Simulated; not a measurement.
**AlAs: what symmetry allows forces and stress to be**

```
CELL_PARAMETERS angstrom
3.94512 0.00000 0.00000
-1.97256 3.41657 0.00000
0.00000 0.00000 6.87834
ATOMIC_POSITIONS crystal
Al 0.33333 0.66667 0.00980
Al 0.66667 0.33333 0.50980
As 0.33333 0.66667 0.36620
As 0.66667 0.33333 0.86620
```

Computed with DFT PBEsol, scalar-relativistic, plane waves, PAW.

Cutoff 420 eV; k points 9×9×4 on the computed 4-atom cell (Γ-centred); Gaussian smearing, width 0.02 eV; no spin polarisation.

This distorted cell has space group P6_3mc, with 12 operations.

Problem. Without a calculation: in which directions can each atom feel a force?

Solution. A force must be left unchanged by every operation that keeps its atom in place, so it lies in the space that those operations leave fixed. Atoms that the group maps onto each other feel forces of one size.
```json
{"atom": "Al1", "site symmetry": "3m.", "operations at the site": "6", "equivalent to atom": "1", "allowed force (Cartesian)": "along (0.00, 0.00, 1.00)"}
{"atom": "Al2", "site symmetry": "3m.", "operations at the site": "6", "equivalent to atom": "1", "allowed force (Cartesian)": "along (0.00, 0.00, 1.00)"}
{"atom": "As3", "site symmetry": "3m.", "operations at the site": "6", "equivalent to atom": "3", "allowed force (Cartesian)": "along (0.00, 0.00, 1.00)"}
{"atom": "As4", "site symmetry": "3m.", "operations at the site": "6", "equivalent to atom": "3", "allowed force (Cartesian)": "along (0.00, 0.00, 1.00)"}
```

That leaves 2 independent force components of 12, tied by 1 condition that the forces sum to zero, so 1 remains. A relaxation in this cell that keeps the symmetry moves the atoms in these directions alone.

Problem. And the stress tensor?

Solution. It must be invariant under the point group, which leaves 2 independent components: yz, xz, xy vanish; xx = yy.

Problem. Do the computed values obey this?

Solution. Yes. Forces (eV/Å):
```
Al1  0.000  0.000 -0.647
Al2  0.000  0.000 -0.647
As3  0.000  0.000  0.647
As4  0.000  0.000  0.647
```

Stress (GPa, compression positive, xx yy zz yz xz xy): -0.03 -0.03 -4.02 0.00 0.00 0.00. The program imposes the same operations on density, forces and stress, so this confirms the analysis and is no independent test of the calculation.

This wurtzite form isn't the usual stable structure of the compound.

Cost: the PBEsol single point behind this (4 atoms in its input) took 11 s of wall time on one thread (processor not recorded). Command: `dft run input.yaml --threads 1 --pin off --max-ram 1331MiB --backend cpu --events-out ev --progress --plain --runs-dir out`. The program was a development build.
